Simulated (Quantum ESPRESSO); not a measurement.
The system is SnP.

```
CELL_PARAMETERS angstrom
0.00000 2.77934 2.77934
2.77934 0.00000 2.77934
2.77934 2.77934 0.00000
ATOMIC_POSITIONS crystal
Sn 0.50000 0.50000 0.50000
P 0.00000 0.00000 0.00000
```

The cell comes from a database or a generator and needn't be the stable form of this composition.

* Program: Quantum ESPRESSO 7.5
* Task: single point
* Functional: PBE
* Potentials or basis: SSSP 1.3 efficiency PBE
* Cutoff: 816 eV
* Density cutoff: 6531 eV
* k mesh: 8 × 8 × 8
* Occupations: fermi-dirac, width 0.05 eV
* Spin: no spin polarisation

On this cell: pressure 1.4 GPa; largest force zero by symmetry; band gap on the k mesh none (metal or under the smearing width).

The same run follows on a disturbed copy (atoms moved at random, drawn with an rms of 0.05 Å):

```xyz
2
Lattice="0.0000 2.7793 2.7793 2.7793 0.0000 2.7793 2.7793 2.7793 0.0000" Properties=species:S:1:pos:R:3 pbc="T T T"
Sn    2.7586    2.7684    2.7722
P     0.0728   -0.0239    0.0159
```

What does the disturbed cell give?

The energy (extrapolated to zero smearing) moves by +3.9 meV/atom; pressure 1.7 GPa; largest force 0.165 eV/Å; band gap on the k mesh none (metal or under the smearing width).

Forces in eV/Å, atoms in the order of the input:
```
Sn   0.161 -0.019  0.035
P   -0.161  0.019 -0.035
```

Stress tensor (GPa, compression positive):
```
 2.45 -0.03  0.05
-0.03  1.31 -0.01
 0.05 -0.01  1.36
```

Of two timed runs behind this (PBE single point; inputs of 2 atoms), the shorter needed 22 s of wall time and the longer 95 s, on one thread of Intel Xeon 6975P-C (Granite Rapids). Launch command of the longer: `OMP_NUM_THREADS=1 pw.x -in pw.in > pw.out`. The hosts were shared, so the times are rough.
